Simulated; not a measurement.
AgBr: the effect of functional

AgBr:

```
Ag Br
1.0
     0.00000    2.81156    2.81156
     2.81156    0.00000    2.81156
     2.81156    2.81156    0.00000
Ag Br
1 1
Direct
  0.00000 0.00000 0.00000
  0.50000 0.50000 0.50000
```

The cell isn't the ideal one: volume scaled by 0.94.

Alike in all runs:

```yaml
Program: an electronic-structure code
Task: single point
Potentials_or_basis: all-electron LAPW, scalar-relativistic
Cutoff: 226 eV (chosen from the basis error)
Basis_error_allowed: 0.001 eV/atom
k_mesh: 8 × 8 × 8
Occupations: fermi-dirac, width 0.05 eV
Spin: no spin polarisation
```

```tsv
functional	gap on the mesh (eV)	pressure (GPa)
LDA	?	?
PBEsol	0.50	1.5
r2SCAN	1.31	4.8
```

Q: What does the run with functional LDA give?

A: gap on the mesh 0.38 eV; pressure -1.2 GPa.

A k mesh can miss the band edges.

Runs at the PBE level aren't shown here.

Wall times with 2 atoms in the input: LDA single point, 6.4 s; r2SCAN single point, 8 s; PBEsol single point, 10 s. They ran on one thread of AMD EPYC 7R13 (Zen 3). This isn't a like-for-like benchmark. The hosts were shared with other jobs. The program was a development build.
